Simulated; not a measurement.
Input and command of a plane-wave DFT calculation:

```yaml
crystal:
  lattice:
    - [0.0, 2.6369509133, 1.7140180937]
    - [2.6369509133, 0.0, 1.7140180937]
    - [2.6369509133, 2.6369509133, 0.0]
  atoms:
    - { symbol: Zr, position: [0.0, 0.0, 0.0] }
    - { symbol: "N", position: [0.5, 0.5, 0.5] }
basis:
  ecutwfc: 350.0
kpoints:
  mp_grid: { grid: [20, 20, 20] }
hamiltonian:
  xc: pbe
scf:
  occupations: { method: gaussian, width: 0.15 }
output:
  forces: true
  stress: true
  eigenvalues: true
```

```bash
dft run input.yaml --threads 1 --pin off --max-ram 2560MiB --backend cpu --events-out ev --progress --plain --runs-dir out
```

Processor: AMD EPYC 7R43 64-Core Processor (Zen 3), 1 thread, on a host shared with other jobs.

Question: How long does it run, and how much memory does it take?

Answer: About 11 s on 1 thread of AMD EPYC 7R43 64-Core Processor (Zen 3), on a shared host, peak memory 0.48 GiB. It solves 13 bands at 641 k points (the mesh reduced by the symmetry that the task leaves, which can be less than the crystal's) with about 357 plane waves, in 6 SCF iterations.
